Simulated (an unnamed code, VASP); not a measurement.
# Cross-check of Al36N37 (start site: N_i (6-fold void)) between VASP and the unnamed code

One calculation is typed for both programs; each brings its own data sets. How far apart do they land? The cell is taken from a series of runs on this material, whose earlier steps may have relaxed, scaled, displaced or heated it; both programs get it as it stands.

Method: plane waves, with VASP 6.6.1 beside it; r2SCAN, in the unnamed code.

## Step 1: The starting structure

The cell holds 73 atoms: 36 Al and 37 N. Cell: a = 9.320 Å, b = 9.320 Å, c = 9.956 Å, α = 90.0°, β = 90.0°, γ = 120.0°. It derives from AlN (AlN (P6_3mc)). Nearest the centre at fractional (0.768, 0.717, 0.095): N73 at 0.82 Å, Al33 at 1.63 Å, Al36 at 1.64 Å, Al32 at 1.64 Å, N71 at 1.97 Å, N66 at 2.12 Å, N70 at 2.12 Å, Al17 at 2.57 Å.

Structure file:

```cif
data_structure
_symmetry_space_group_name_H-M 'P 1'
_symmetry_Int_Tables_number 1
_cell_length_a 9.3196
_cell_length_b 9.3196
_cell_length_c 9.9565
_cell_angle_alpha 90.000
_cell_angle_beta 90.000
_cell_angle_gamma 120.000
_cell_volume 748.91
loop_
_atom_site_label
_atom_site_type_symbol
_atom_site_fract_x
_atom_site_fract_y
_atom_site_fract_z
_atom_site_occupancy
Al1 Al 0.22287 0.11251 0.24605 1
Al2 Al 0.11294 0.22246 0.50591 1
Al3 Al 0.22451 0.11089 0.74939 1
Al4 Al 0.11174 0.22364 0.00044 1
Al5 Al 0.20823 0.43710 0.25833 1
Al6 Al 0.11293 0.55682 0.50588 1
Al7 Al 0.22766 0.44699 0.75409 1
Al8 Al 0.11176 0.55444 0.00054 1
Al9 Al 0.22263 0.77656 0.24607 1
Al10 Al 0.11062 0.88854 0.49344 1
Al11 Al 0.22445 0.77996 0.74942 1
Al12 Al 0.11191 0.88916 0.99791 1
Al13 Al 0.55883 0.11271 0.24606 1
Al14 Al 0.44689 0.22478 0.49340 1
Al15 Al 0.55545 0.11097 0.74941 1
Al16 Al 0.44624 0.22342 0.99792 1
Al17 Al 0.56743 0.46583 0.23661 1
Al18 Al 0.44525 0.55594 0.49210 1
Al19 Al 0.55675 0.44433 0.74462 1
Al20 Al 0.46464 0.56553 0.01335 1
Al21 Al 0.56689 0.76838 0.23693 1
Al22 Al 0.44670 0.88872 0.49361 1
Al23 Al 0.55663 0.77869 0.74472 1
Al24 Al 0.44613 0.88924 0.99797 1
Al25 Al 0.89820 0.12713 0.25833 1
Al26 Al 0.77863 0.22252 0.50588 1
Al27 Al 0.88840 0.10777 0.75408 1
Al28 Al 0.78099 0.22373 0.00055 1
Al29 Al 0.89821 0.43727 0.25836 1
Al30 Al 0.77958 0.55585 0.49214 1
Al31 Al 0.88850 0.44694 0.75404 1
Al32 Al 0.77006 0.56538 0.01312 1
Al33 Al 0.86962 0.76802 0.23663 1
Al34 Al 0.77942 0.89015 0.49208 1
Al35 Al 0.89102 0.77869 0.74459 1
Al36 Al 0.76979 0.87074 0.01336 1
N37 N 0.22276 0.11268 0.43795 1
N38 N 0.11181 0.22346 0.19131 1
N39 N 0.22384 0.11166 0.93946 1
N40 N 0.11316 0.22219 0.69475 1
N41 N 0.21680 0.44173 0.44834 1
N42 N 0.11192 0.55412 0.19131 1
N43 N 0.22763 0.44727 0.94253 1
N44 N 0.11323 0.55685 0.69475 1
N45 N 0.22262 0.77689 0.43801 1
N46 N 0.10971 0.88775 0.18820 1
N47 N 0.22374 0.77903 0.93949 1
N48 N 0.11482 0.89038 0.68426 1
N49 N 0.55864 0.11282 0.43798 1
N50 N 0.44745 0.22538 0.18821 1
N51 N 0.55654 0.11171 0.93950 1
N52 N 0.44496 0.22049 0.68421 1
N53 N 0.55738 0.44621 0.43617 1
N54 N 0.41259 0.53973 0.20777 1
N55 N 0.55170 0.43475 0.92905 1
N56 N 0.44566 0.55577 0.68449 1
N57 N 0.55705 0.77830 0.43661 1
N58 N 0.44713 0.88810 0.18822 1
N59 N 0.55174 0.78361 0.92939 1
N60 N 0.44491 0.89043 0.68441 1
N61 N 0.89371 0.11865 0.44834 1
N62 N 0.78125 0.22351 0.19129 1
N63 N 0.88821 0.10792 0.94255 1
N64 N 0.77850 0.22215 0.69475 1
N65 N 0.89354 0.44194 0.44829 1
N66 N 0.79611 0.53932 0.20708 1
N67 N 0.88843 0.44721 0.94249 1
N68 N 0.77968 0.55567 0.68435 1
N69 N 0.88922 0.77809 0.43622 1
N70 N 0.79543 0.92267 0.20791 1
N71 N 0.90067 0.78388 0.92901 1
N72 N 0.77952 0.88972 0.68449 1
N73 N 0.66835 0.66702 0.10953 1
```

## Step 2: unnamed code: single point, r2SCAN

The unnamed code runs on its PAW soft_1 files.

With cell and atoms fixed, the geometry can't cause a difference; cores, projectors, grids and the points listed under the comparison can.

The input, input.yaml:

```yaml
crystal:
  checkpoint: "../qm3.relax.run"
  host: checkpoint
basis:
  ecutwfc: 500
  xc_grid: 2
hamiltonian:
  xc: r2scan
  pseudopotentials: { kind: paw, paw: { folder: soft_1 } }
kpoints:
  mp_grid: { grid: [2, 2, 2], shift: [0.5, 0.5, 0.5] }
scf:
  occupations: { method: fermi_dirac, width: 0.01 }
  max_iter: 80
output:
  forces: true
  eigenvalues: true
  charged_corrections: { defect_position: [0.768304, 0.717485, 0.095] }
checkpoint:
  read: "../qm3.relax.run"
  write: "../qm3.point_neutral.run"
  compress: false
  write_wavefunctions: false
  write_every: 100000
magnetization:
  spin_polarized: true
  initial_magnetization: 1
  spin_locking: { lock_magnetization: hard }
```

On the command line:

```sh
dft run input.yaml --threads 4 --pin off --max-ram 15073MiB --backend cpu --events-out ev --progress --plain --runs-dir out
```

Numbers of over 12 decimals in the logs are rounded to 6 here.

The program printed:

```text
Warning: This run holds its total moment fixed (magnetization.spin_locking.lock_magnetization: hard) and mixes its density by anderson or broyden (scf.mixing.algorithm, typed or taken by auto). Slabs with a fixed moment have converged under broyden above another state at the same moment, at the default mixing steps and at smaller ones, and under scf.lower_state_search: standard, light or off a state that such a mixer [...]
checkpoint.read: neither the saved density nor the saved orbitals are used: the state is of another total charge, and does not settle where this run's electrons and spins go. The run starts from its atoms. Which states do: the manual's quickstart, A charge series.
crystal.checkpoint: the structure is that of <dir>, a `relax` run, at its step 8: its result, under r2scan at a charge of -3 e; 73 atoms read, 0 with a starting moment; this deck's charge is 0 e; no density is read with it (checkpoint.read); crystal.structure_sha256 for this input is
Engine: dft, aarch64-unknown-linux-gnu
Pseudopotentials: kind: paw
Pseudopotential: Al, paw, valence charge 3, recommended cutoff 500 eV (meta_gga), soft_1/Al.paw
Pseudopotential: N, paw, valence charge 5, recommended cutoff 500 eV (meta_gga), soft_1/N.paw
Functional definition: r2SCAN
  parameter k0 = 0.174
  parameter k1 = 0.065
  parameter a1 = 4.9479
  exchange = r2scan_x(k0 = k0, k1 = k1, a1 = a1)
  correlation = r2scan_c
Crystal: 73 atoms, lattice volume = 748.907 Å³
Basis set: ecut = 500 eV, 18913 PW (Γ), exchange–correlation on 144×144×150 points (8 copies of the dense FFT grid, shifted against one another)
Bands: 220, of which v1, the nominal top of the filled ones, is band 147 counted from 1 (146 counted from 0)
Symmetry: 1 space group operations
Space group: P1 (ITA 1), of the structure as read, at distance tolerance 9.1e-5 Å
Magnetic group: BNS 1.1 (UNI 1), of the structure as read, at distance tolerance 9.1e-5 Å
k-points: 4 of 8 (time reversal used)
Non-local potential: Al, projectors of the file, l = 0: 2, l = 1: 2, l = 2: 1
Non-local potential: N, projectors of the file, l = 0: 2, l = 1: 2, l = 2: 1
PAW form: soft (Blöchl's): semilocal exchange-correlation on the pseudo side does not see the compensation charge
PAW frozen core: Al, regenerated for the run's functional (the file was generated under x = pbe(κ = 0.804, μ = 0.219515), c = pbe(β = 0.066725))
PAW frozen core: N, regenerated for the run's functional (the file was generated under x = pbe(κ = 0.804, μ = 0.219515), c = pbe(β = 0.066725))
PAW one-centre angular grid: Al, 302 points (default); XC on 160 Gauss nodes
PAW one-centre angular grid: N, 302 points (default); XC on 160 Gauss nodes
Initial density: superposition of atomic densities (chi_scale 0.1, normalization cell, long waves kept (reshape's long-wave potential 0.05 eV rms))
Starting moments: Σ|m| = 1 μB on 73 of 73 sites
Initial wavefunctions: pseudopotential atomic-orbital guess
Functional: x = r2scan, c = r2scan; τ floored in thin density (d = 2e-4 eV/Å³)
SCF iter   1: F=—  HF=-33833.565684 eV  |F-HF|=—  |Δ(HF+E_count)|=         —  Δρ=6.71e-2 (↑6.71e-2 ↓6.66e-2)  dr2=1.64e2  dr2_τ=4.81e0  dr2_m=1.18e-1  M=1.000 μB ∫|m|=1.002 μB  β_m=1.20  ethr=3.10e-3  ⟨swp⟩=6.0  Hψ=6960  notcnv=0  defer=444
preconditioner: auto → Resta (q_TF=auto, 2.333 Å⁻¹)  ε∞=3.4  [insulator: Δε(μ)=0.044 eV  Ē_g=15.108 eV  σ=0.010 eV  W_gap=0.80  n_scr=156 (ndim 8)  ℏωp=23.2 eV  f_vac=0.000  D(μ)=15.95/eV (n_scr^D=84)  ε∞_Penn≈3.4]
spin=Collinear: Resta preconditioning applied to the charge; magnetization (m = ρ↑ − ρ↓) channel mixes plain (no charge-response kernel on spin).
SCF iter   2: F=—  HF=-33801.790136 eV  |F-HF|=—  |Δ(HF+E_count)|=    3.18e1  Δρ=3.55e-2 (↑3.55e-2 ↓3.52e-2)  dr2=4.65e1  dr2_τ=4.42e-1  dr2_m=9.67e-3  M=1.000 μB ∫|m|=1.375 μB  β_m=1.20  ethr=3.10e-3  ⟨swp⟩=3.0  Hψ=3287  notcnv=0  defer=530  κ⁻¹=1.0e0(r=1)
preconditioner: auto → Kerker (q_TF=auto, 2.333 Å⁻¹)  [metal: Δε(μ)=0.004 eV  Ē_g=14.661 eV  σ=0.010 eV  W_gap=0.11  n_scr=156 (ndim 8)  ℏωp=23.2 eV  f_vac=0.000  D(μ)=49.83/eV (n_scr^D=550)]
spin=Collinear: Kerker preconditioning applied to the charge; magnetization (m = ρ↑ − ρ↓) channel mixes plain (no charge-response kernel on spin).
[...]
atom  65  Al     2.31057524     1.35815505     1.96193541
  atom  66  Al    -0.00912371     0.13176633     0.55257694
  atom  67  N     -0.26877215    -0.21599579    -0.59076753
  atom  68  N      0.04575170    -2.96876296    -1.44296842
  atom  69  Al    -0.02580090    -0.04983146    -0.84570332
  atom  70  Al    -0.00028987     2.63434123    -2.48214337
  atom  71  N     -0.97292079    -0.58722361     1.51311616
  atom  72  N     -0.03947932    -0.11797722     0.21405645
  atom  73  N      0.02349385    -0.00130462     1.86671512
  max |Σ_I F_I| component: 2.38e-2 eV/Å
--- Band table (eV; the first three rows and the last of 8) ---
  k-point 0 ↑: bands = [... 143 lower, 6.7251, 6.7589, 6.8043, 6.8646, 6.9927, 12.6077, 12.7890, 12.8707, ... 69 higher]
  k-point 1 ↑: bands = [... 143 lower, 6.7254, 6.7587, 6.8043, 6.8639, 6.9936, 12.6078, 12.7887, 12.8707, ... 69 higher]
  k-point 2 ↑: bands = [... 143 lower, 6.6444, 6.7732, 6.8015, 6.9113, 6.9521, 12.3913, 12.5689, 12.8855, ... 69 higher]
  k-point 3 ↓: bands = [... 143 lower, 6.8725, 6.8974, 6.9592, 7.3955, 7.4695, 12.4125, 12.6146, 12.8642, ... 69 higher]
```

Run time: 4.1 min. Hardware: 4 threads of Arm Neoverse V1, shared host; peak memory 4.6 GiB.

## Step 3: VASP: single point, r2SCAN

The same cell, functional, mesh and smearing now go to VASP, with its own data sets.

Lines of VASP's logs that name or quote its potential files are left out.

The input, INCAR:

```
SYSTEM = Al36N37
PREC = Accurate
ENCUT = 580
EDIFF = 1E-06
NELM = 200
ISMEAR = -1
SIGMA = 0.01
LREAL = Auto
ALGO = Normal
METAGGA = R2SCAN
LASPH = .TRUE.
NBANDS = 200
ISPIN = 2
MAGMOM = 0 0 -0 -0 0 0 -0 -0 0 0 -0 0 0 0 -0 0 -0 0 0 0 -0 0 0 0 0 0 -0 -0 0.01 0 -0 0 -0 0 0 0 -0.01 -0.01 -0.01 -0 0.02 0 -0.02 -0.01 -0.01 -0.01 -0.01 -0 -0.01 -0.01 -0.01 -0 -0.04 0.13 0.05 -0.02 -0.04 -0.01 0.07 0 0.02 0 -0.02 -0.01 0.02 0.15 -0.03 -0.02 -0.03 0.13 0.05 -0.02 0.51
LORBIT = 11
LWAVE = .FALSE.
LCHARG = .FALSE.
ISIF = 2
ISYM = 0
NUPDOWN = 1
GGA_COMPAT = .FALSE.
LMIXTAU = .TRUE.
KPAR = 4
```

The input, POSCAR:

```
Al36N37
1.0
    9.3195655359      0.0000000860      0.0000000000
   -4.6597828424      8.0709804634      0.0000000000
    0.0000000000      0.0000000000      9.9564777190
Al N
36 37
Direct
    0.2228662055      0.1125093286      0.2460472833
    0.1129397852      0.2224622721      0.5059115379
    0.2245109294      0.1108945153      0.7493928823
    0.1117442214      0.2236387174      0.0004408953
    0.2082294415      0.4370992894      0.2583330033
    0.1129315429      0.5568172970      0.5058813027
    0.2276582276      0.4469916644      0.7540868458
    0.1117589241      0.5544391791      0.0005360230
    0.2226277224      0.7765603545      0.2460725485
    0.1106213163      0.8885364734      0.4934396609
    0.2244542386      0.7799591776      0.7494183699
    0.1119072733      0.8891591726      0.9979066833
    0.5588290977      0.1127090559      0.2460602416
    0.4468872180      0.2247829535      0.4933959030
    0.5554547074      0.1109694254      0.7494127324
    0.4462430785      0.2234244986      0.9979173524
    0.5674296365      0.4658264444      0.2366120027
    0.4452472437      0.5559381680      0.4921049259
    0.5567473646      0.4443299221      0.7446153817
    0.4646425454      0.5655319850      0.0133499507
    0.5668863308      0.7683808621      0.2369325739
    0.4467029208      0.8887237590      0.4936052050
    0.5566319051      0.7786890353      0.7447175122
    0.4461256366      0.8892354362      0.9979725210
    0.8981986124      0.1271260981      0.2583293112
    0.7786258832      0.2225182673      0.5058805757
    0.8884016093      0.1077702435      0.7540808792
    0.7809949154      0.2237252712      0.0005481989
    0.8982070243      0.4372675112      0.2583630033
    0.7795788383      0.5558536181      0.4921370404
    0.8885017010      0.4469395851      0.7540353758
    0.7700639627      0.5653795334      0.0131188021
    0.8696220058      0.7680216987      0.2366334085
    0.7794200729      0.8901533616      0.4920783031
    0.8910156253      0.7786905440      0.7445908706
    0.7697916769      0.8707385618      0.0133649455
    0.2227553112      0.1126769694      0.4379521799
    0.1118121562      0.2234558332      0.1913057338
    0.2238443281      0.1116641363      0.9394634132
    0.1131569607      0.2221892871      0.6947458994
    0.2168021909      0.4417318260      0.4483437966
    0.1119240750      0.5541224043      0.1913107671
    0.2276287302      0.4472730175      0.9425331291
    0.1132298556      0.5568470344      0.6947513378
    0.2226202804      0.7768906986      0.4380135566
    0.1097132279      0.8877500999      0.1882014713
    0.2237421660      0.7790292464      0.9394894186
    0.1148226981      0.8903849624      0.6842580389
    0.5586404913      0.1128220133      0.4379792530
    0.4474506805      0.2253752119      0.1882128942
    0.5565396293      0.1117067412      0.9394989300
    0.4449584685      0.2204861869      0.6842086677
    0.5573760930      0.4462076483      0.4361729373
    0.4125927015      0.5397271517      0.2077717992
    0.5517033818      0.4347529203      0.9290464641
    0.4456575837      0.5557657774      0.6844900878
    0.5570507016      0.7782993039      0.4366065891
    0.4471302082      0.8880980578      0.1882157631
    0.5517431653      0.7836149186      0.9293923426
    0.4449062280      0.8904293524      0.6844086152
    0.8937078807      0.1186503791      0.4483369044
    0.7812453282      0.2235139226      0.1912909451
    0.8882138409      0.1079162321      0.9425506768
    0.7784991763      0.2221506098      0.6947481889
    0.8935444883      0.4419409160      0.4482879467
    0.7961102260      0.5393150576      0.2070817374
    0.8884296961      0.4472125448      0.9424934200
    0.7796807383      0.5556693534      0.6843459678
    0.8892160370      0.7780908388      0.4362179646
    0.7954310445      0.9226714348      0.2079085236
    0.9006675597      0.7838799467      0.9290115356
    0.7795159945      0.8897179610      0.6844932061
    0.6683483472      0.6670184512      0.1095334744
```

The input, KPOINTS:

```
Points of the shifted mesh
8
Reciprocal
 0.2500000000  0.2500000000  0.2500000000 1
 0.2500000000  0.2500000000  0.7500000000 1
 0.2500000000  0.7500000000  0.2500000000 1
 0.2500000000  0.7500000000  0.7500000000 1
 0.7500000000  0.2500000000  0.2500000000 1
 0.7500000000  0.2500000000  0.7500000000 1
 0.7500000000  0.7500000000  0.2500000000 1
 0.7500000000  0.7500000000  0.7500000000 1
```

Potentials, in the order of the species: Al and N (PBE family, release 64).

On the command line:

```sh
mpirun -np 8 vasp_std
```

The program printed:

```text
[banner, memory and clock lines left out]
running    8 mpi-ranks, on    1 nodes
[...]
|                                                                             |
|           W    W    AA    RRRRR   N    N  II  N    N   GGGG   !!!           |
|           W    W   A  A   R    R  NN   N  II  NN   N  G    G  !!!           |
|           W    W  A    A  R    R  N N  N  II  N N  N  G       !!!           |
|           W WW W  AAAAAA  RRRRR   N  N N  II  N  N N  G  GGG   !            |
|           WW  WW  A    A  R   R   N   NN  II  N   NN  G    G                |
|           W    W  A    A  R    R  N    N  II  N    N   GGGG   !!!           |
|                                                                             |
|     For optimal performance we recommend to set                             |
|       NCORE = 2 up to number-of-cores-per-socket                            |
|     NCORE specifies how many cores store one orbital (NPAR=cpu/NCORE).      |
|     This setting can greatly improve the performance of VASP for DFT.       |
[...]
|                                                                             |
|     You enforced a specific xc type in the INCAR file but a different       |
|     [... a line on the potential file left out ...]
|     I HOPE YOU KNOW WHAT YOU ARE DOING!                                     |
|                                                                             |

 LDA part: xc-table for (None), standard interpolation
 POSCAR, INCAR and KPOINTS ok, starting setup
[...]
entering main loop
       N       E                     dE             d eps       ncg     rms          rms(c)
DAV:   1     0.118922158453E+04    0.11892E+04   -0.15102E+05  6400   0.150E+03
DAV:   2    -0.695335608707E+03   -0.18846E+04   -0.18073E+04  7952   0.302E+02
DAV:   3    -0.841968834946E+03   -0.14663E+03   -0.14467E+03  7680   0.908E+01
DAV:   4    -0.844350863883E+03   -0.23820E+01   -0.23728E+01  7688   0.121E+01
[...]
DAV:  22    -0.689331027920E+03   -0.10939E-04   -0.17389E-05  6760   0.119E-02    0.401E-03
DAV:  23    -0.689331029753E+03   -0.18334E-05   -0.38940E-06  6000   0.486E-03    0.260E-03
DAV:  24    -0.689331030019E+03   -0.26575E-06   -0.62095E-07  3648   0.204E-03
   1 F= -.68933103E+03 E0= -.68932957E+03  d E =-.292860E-02  mag=     1.0000
```

OUTCAR, selected parts (step 3):

```text
  FREE ENERGIE OF THE ION-ELECTRON SYSTEM (eV)
  ---------------------------------------------------
  free  energy   TOTEN  =      -689.3310300188 eV

  energy  without entropy=     -689.3281014155  energy(sigma->0) =     -689.32956572

 magnetization (x)
# of ion       s       p       d       tot
------------------------------------------
    1        0.000   0.000   0.000   0.001
    2       -0.000   0.001   0.000   0.001
    3        0.000   0.000   0.000   0.000
    4        0.000   0.000   0.000   0.001
    5        0.001   0.011   0.000   0.012
    6        0.000   0.000   0.000   0.000
    7        0.001   0.000   0.000   0.001
    8        0.001   0.000   0.000   0.001
    9        0.000   0.000   0.000   0.001
   10        0.000   0.001   0.000   0.001
   11        0.000  -0.000   0.000   0.000
   12        0.000  -0.000   0.000   0.000
   13        0.000   0.000   0.000   0.001
[...]
--------------------------------------------------
tot          0.027   0.786   0.000   0.813
```

The run ends at a pressure of 2.58 GPa, with forces up to 3.6 eV/Å.

## Step 4: Differences

Known differences besides the potentials themselves: VASP starts from the moments at which the unnamed code ended; VASP keeps PBE cores, the unnamed code makes them for the functional; the cutoff is 500 eV in the unnamed code and 580 eV in VASP (PREC = Accurate, projectors in real space); site moments are counted in spheres of each program's own size. Total energies have different zeros and are not compared.

The two programs side by side:

```csv
quantity,unnamed code,VASP,difference
"total moment, fixed by the input (μB)",1.00,1.00,0.00
moment on N73 (μB),0.51,0.48,+0.03
moment on N66 (μB),0.15,0.16,-0.01
moment on N70 (μB),0.13,0.13,0.00
moment on N54 (μB),0.13,0.13,0.00
moment on N59 (μB),0.07,0.07,0.00
```

Forces on 7 of the 73 atoms, those with the largest forces and the largest differences (eV/Å; atoms numbered as in POSCAR):

```csv
atom,"unnamed code x, y, z","VASP x, y, z"
Al17,"-0.027, -2.687, 1.954","-0.032, -2.695, 1.963"
Al20,"-2.287, -1.315, -2.478","-2.290, -1.318, -2.481"
Al32,"2.213, -1.268, -2.522","2.214, -1.269, -2.529"
Al36,"0.000, 2.634, -2.482","0.002, 2.638, -2.486"
N54,"2.592, 1.452, -1.434","2.620, 1.467, -1.455"
N66,"-2.658, 1.534, -1.399","-2.696, 1.555, -1.422"
N70,"0.046, -2.969, -1.443","0.046, -3.005, -1.464"
```

The forces differ by 7.4 meV/Å r.m.s., which is 0.9 % of the r.m.s. force of 0.804 eV/Å (both taken over all components).

## Step 5: Results

| Item | Value |
| --- | --- |
| r.m.s. force difference (single point, r2SCAN) | 0.92 % of the r.m.s. force |

The r.m.s. force difference is 0.92 % of the r.m.s. force (single point, r2SCAN), within the 3 % picked in this series as the mark of a large difference. Such differences can come from data sets, numerical settings and the points named under the comparisons, not from the functional's error against experiment.

[Lines on the potential files, build, host, timing and source positions are cut from VASP's logs without a mark.]

[Logs are printed without paths, hosts, clocks, repeated set-up lines and the standing remarks that a program may print on its own settings, such as how far it seeks lower states.]

[Hosts, paths, dates, database ids (printed as entryN), source tags and the programs' standing remarks are cut or masked in the printed files.]

[VASP runs that did not converge can be left out without a line of their own.]
